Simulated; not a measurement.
**CaZn2As2, a database entry at a rescaled volume**

```xyz
5
Lattice="4.1709 0.0000 0.0000 -2.0855 3.6121 0.0000 0.0000 0.0000 7.0250" Properties=species:S:1:pos:R:3 pbc="T T T"
As   -0.0002    2.4082    1.8146
As    2.0857    1.2039    5.2105
Ca    0.0000    0.0000    0.0000
Zn   -0.0002    2.4082    4.4279
Zn    2.0857    1.2039    2.5971
```

Method: PBE, no spin polarisation; PAW, plane waves to 420 eV, 7×7×4 Γ-centred mesh, fermi-dirac occupations (width 0.0313 eV), atoms fixed.

Problem. Is the cell too large or too small?

Solution. The pressure is 0.6 GPa (compression positive), so with the atoms held at these fractions the cell would first expand.

Problem. How is the charge shared?

Solution. Bader charges in e: Ca +1.39, Zn +0.49, As -1.18. In the mean Ca gives up most and As takes most.

Problem. Metal or insulator? Give the gap.

Solution. The gap is 0.42 eV, direct at the points sampled.

Problem. Describe some of the short contacts.

Solution. As–Zn at 2.53 Å: least valence density 0.36 e/Å³ and ELF 0.36 there. Ca–As at 3.02 Å: least valence density 0.14 e/Å³ and ELF 0.12 there, a closed-shell (ionic or weak) contact. Ca–Zn at 3.54 Å: least valence density 0.07 e/Å³ and ELF 0.05 there. Both are smooth PAW fields, read partly inside the augmentation spheres.

Origin: a database entry at a rescaled volume.

The run behind this (5 atoms in its input) took 58 s of wall time on one thread (processor not recorded). The program was a development build.
